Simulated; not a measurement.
Input and command of a calculation (plane waves; scalar-relativistic PAW potentials unless the input names others):

```yaml
crystal:
  lattice:
    - [-1.53340632, 1.53340632, 2.08118658]
    - [1.53340632, -1.53340632, 2.08118658]
    - [1.53340632, 1.53340632, -2.08118658]
  atoms:
    - { symbol: Ti, position: [0.0, 0.0, 0.0] }
    - { symbol: H, position: [0.75, 0.25, 0.5] }
    - { symbol: H, position: [0.25, 0.75, 0.5] }
basis:
  ecutwfc: "20 eV"
kpoints:
  mp_grid: { grid: [18, 18, 18] }
hamiltonian:
  xc: pbesol
scf:
  occupations: { method: gaussian, width: 0.1 }
  max_iter: 75
output:
  forces: true
  eigenvalues: true
  stress: true
```

```bash
dft run input.yaml --threads 1 --pin off --max-ram 1331MiB --backend cpu --events-out ev --progress --plain --runs-dir out
```

Task: What will the program do with this input?

Result: The program refuses it, because of a cutoff far too low (basis.ecutwfc: 420 → "20 eV"). With the sound run's settings it is accepted.

Abridged log:
```
Error: inconsistent input (basis.ecutwfc, kpoints): the smallest per-k basis holds n_pw = 1 plane waves (k-point 0, counted from 0 among those solved) but the deck needs at least 8 band(s) per channel, and no run solves more bands than the smallest per-k basis has plane waves; raise basis.ecutwfc until the smallest per-k basis, which caps the automatic band count, holds at least 8 plane waves
```